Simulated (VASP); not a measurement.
Here is a VASP 6.6.1 calculation.

The input INCAR:

```
PREC = Accurate ; ENCUT = 520
EDIFF = 1E-6 ; ISMEAR = -1
SIGMA = 0.1 ; LREAL = F
LASPH = T ; NELM = 150
ALGO = Normal ; ISIF = 2
LWAVE = F ; LCHARG = F
LMAXMIX = 4 ; LDAU = T
LDAUTYPE = 2 ; LDAUL = 2 -1
LDAUU = 6.2 0 ; LDAUJ = 0 0
LDAUPRINT = 1 ; GGA = RP
NBANDS = 16
```

The input KPOINTS:

```
regular mesh
0
Gamma
  9 9 8
```

File POSCAR:

```
TiS
1.0
    3.2671707815      0.0000000000      0.0000000000
   -1.6335853908      2.8294528953      0.0000000000
    0.0000000000      0.0000000000      3.2170621100
Ti S
1 1
Direct
    0.6666666667      0.3333333333      0.0000000000
    0.0000000000      0.0000000000      0.5000000000
```

Potentials or basis: VASP PAW PBE potentials, release 64 (Ti_sv, S).

Command:

```sh
$ cat potpaw_PBE.64/Ti_sv/POTCAR potpaw_PBE.64/S/POTCAR > POTCAR
$ mpirun -np 1 vasp_std > vasp.out
```

**Question.** What does it give for the pressure?

**Answer.** 14.2 GPa.

**Question.** Estimate the band gap on the k mesh.

**Answer.** None (metal or under the smearing width).

Stress tensor (GPa, compression positive):
```
13.14  0.00  0.00
 0.00 13.14  0.00
 0.00  0.00 16.17
```

Caveat: the PAW data sets were made with another functional, which shifts forces and pressure a little; U without spin polarisation on a metal has little footing.

Cost: the RPBE+U single point behind this (2 atoms in its input) took 9.3 s (wall time) on one MPI rank of Intel Xeon 6975P-C (Granite Rapids). The host was shared with other jobs.
